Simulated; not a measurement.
**MgO2 (R-3m), random displacements**

These are results of DFT r2SCAN, scalar-relativistic, plane waves, PAW, not measurements. Settings: plane waves to 500 eV, k-mesh 6×6×6 (Γ-centred), Gaussian smearing 0.05 eV. No spin polarisation. Energies are free energies at this smearing, counted from the undisturbed cell; pressure is positive in compression.

The undisturbed cell (as given, not relaxed at this level, and it needn't be the usual structure):

```yaml
crystal:
  lattice:
    - [-3.20952, -1.85302, 3.49398]
    - [3.20952, -1.85302, 3.49398]
    - [0.00000, 3.70604, 3.49398]
  atoms:
    - { symbol: Mg, position: [0.00000, 0.00000, 0.00000] }
    - { symbol: Mg, position: [0.50000, 0.50000, 0.00000] }
    - { symbol: Mg, position: [0.50000, 0.00000, 0.50000] }
    - { symbol: Mg, position: [0.00000, 0.50000, 0.50000] }
    - { symbol: O, position: [0.42879, 0.42879, 0.42879] }
    - { symbol: O, position: [0.92879, 0.92879, 0.42879] }
    - { symbol: O, position: [0.92879, 0.42879, 0.92879] }
    - { symbol: O, position: [0.42879, 0.92879, 0.92879] }
    - { symbol: O, position: [0.57121, 0.57121, 0.57121] }
    - { symbol: O, position: [0.07121, 0.07121, 0.57121] }
    - { symbol: O, position: [0.07121, 0.57121, 0.07121] }
    - { symbol: O, position: [0.57121, 0.07121, 0.07121] }
```

The atoms are displaced (Å, in the unstrained cell):

```tsv
atom	ux	uy	uz
Mg1	0.049	0.055	0.104
Mg2	-0.275	0.004	-0.038
Mg3	0.272	0.111	-0.105
Mg4	-0.091	-0.116	0.068
O5	-0.106	0.054	-0.081
O6	0.003	-0.225	-0.217
O7	0.059	-0.130	0.044
O8	0.047	-0.005	-0.062
O9	0.100	0.026	0.264
O10	-0.003	0.077	0.105
O11	-0.171	0.095	0.007
O12	0.115	0.056	-0.089
```

Strain (Voigt, engineering shear): (0.0180, -0.0060, -0.0046, -0.0221, 0.0082, -0.0001).

Task: What are the energy change, the stress and the forces?

Result: ΔE = 310.7 meV/atom; stress (xx, yy, zz, yz, xz, xy; compression positive) (0.49, 13.32, -6.90, 2.87, -1.66, 0.50) GPa; gap on the mesh 0.65 eV.
| atom | Fx (eV/Å) | Fy | Fz |
| --- | --- | --- | --- |
| Mg1 | -0.22 | -4.55 | -2.34 |
| Mg2 | 2.31 | 0.02 | 0.60 |
| Mg3 | -3.83 | -1.18 | 0.43 |
| Mg4 | 1.21 | 1.00 | 0.17 |
| O5 | 0.99 | -1.20 | 3.22 |
| O6 | -0.14 | 5.55 | 4.92 |
| O7 | -0.81 | 0.56 | 0.50 |
| O8 | -0.10 | 0.45 | 0.78 |
| O9 | -0.74 | -0.36 | -3.39 |
| O10 | 2.12 | 0.61 | -3.69 |
| O11 | 0.34 | -1.19 | -0.87 |
| O12 | -1.14 | 0.28 | -0.34 |

Cost: 1 run of about 4.6 core-minutes, on Intel Xeon Processor @ 2.50GHz (Skylake/Cascade Lake) (shared hosts).